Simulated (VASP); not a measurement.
A run of VASP 6.6.1 is set up as follows.

File INCAR:

```
SYSTEM = TiSi
PREC = Accurate ; ENCUT = 520
EDIFF = 1E-7 ; ISMEAR = -1
SIGMA = 0.05 ; LREAL = .False.
LASPH = .True. ; NELM = 60
ALGO = Normal ; ISIF = 2
LWAVE = .False. ; LCHARG = .False.
GGA = PE ; NBANDS = 15
```

File KPOINTS:

```
Automatic mesh
0
Gamma
  7 10 10
  0 0 0
```

File POSCAR:

```
TiSi
1.0
    3.7989490000      0.0000000000      0.0000000000
    0.0000000000      1.8066970000      2.1394810000
    0.0000000000     -1.8066970000      2.1394810000
Ti Si
1 1
Direct
    0.0000000000      0.0448360000      0.0448360000
    0.5000000000      0.5566640000      0.5566640000
```

Potentials or basis: VASP PAW PBE potentials, release 64 (Ti_sv, Si).

Command:

```console
$ cat potpaw_PBE.64/Ti_sv/POTCAR potpaw_PBE.64/Si/POTCAR > POTCAR
$ mpirun -np 1 vasp_std > vasp.out
```

Problem. Estimate the band gap on the k mesh.

Solution. None (metal or under the smearing width).

Problem. Predict the largest force.

Solution. 0.045 eV/Å.

Problem. What does it give for the pressure?

Solution. -0.2 GPa.

Forces on the atoms (eV/Å):
```
Ti   0.000  0.000  0.045
Si   0.000  0.000 -0.045
```

Cost: the PBE single point behind this (2 atoms in its input) took 20 s (wall time) on one MPI rank of Intel Xeon 6975P-C (Granite Rapids). The host was shared with other jobs, which can slow a run.
